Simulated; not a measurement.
Crystal: TiPd.

```xyz
2
Lattice="2.8147 0.0000 0.0000 0.0000 2.8147 0.0000 0.0000 0.0000 3.8658" Properties=species:S:1:pos:R:3 pbc="T T T"
Pd    1.4074    1.4074    1.9329
Ti    0.0000    0.0000    0.0000
```

The cell comes from a database or a generator and needn't be the stable form of this composition.

Base run:

- Program: an electronic-structure code
- Functional: PBEsol
- Potentials or basis: all-electron LAPW, non-relativistic
- Cutoff: 254 eV (chosen from the basis error)
- Basis error allowed: 0.001 eV/atom
- k mesh: 9 × 9 × 7
- Occupations: fermi-dirac, width 0.05 eV
- Spin: no spin polarisation

Its results: pressure 1.5 GPa.

Q: The run is repeated on the same cell with these changes: potentials or basis from all-electron LAPW, non-relativistic to all-electron LAPW, scalar-relativistic; k mesh from 9 × 9 × 7 to 7 × 7 × 5. What comes out?

A: Pressure -3.6 GPa.

Caveats: relativity is left out, which matters for the heavier elements (some runs); the k mesh is thin for a metal, which can move the energy by tens of meV per atom (some runs).

Timing: of two timed runs behind this (PBEsol band structure; inputs of 2 atoms), the shorter took 13 s of wall time and the longer 17 s, on one thread of AMD EPYC 7R13 (Zen 3). The hosts were shared, so the times are rough. The program was a development build.
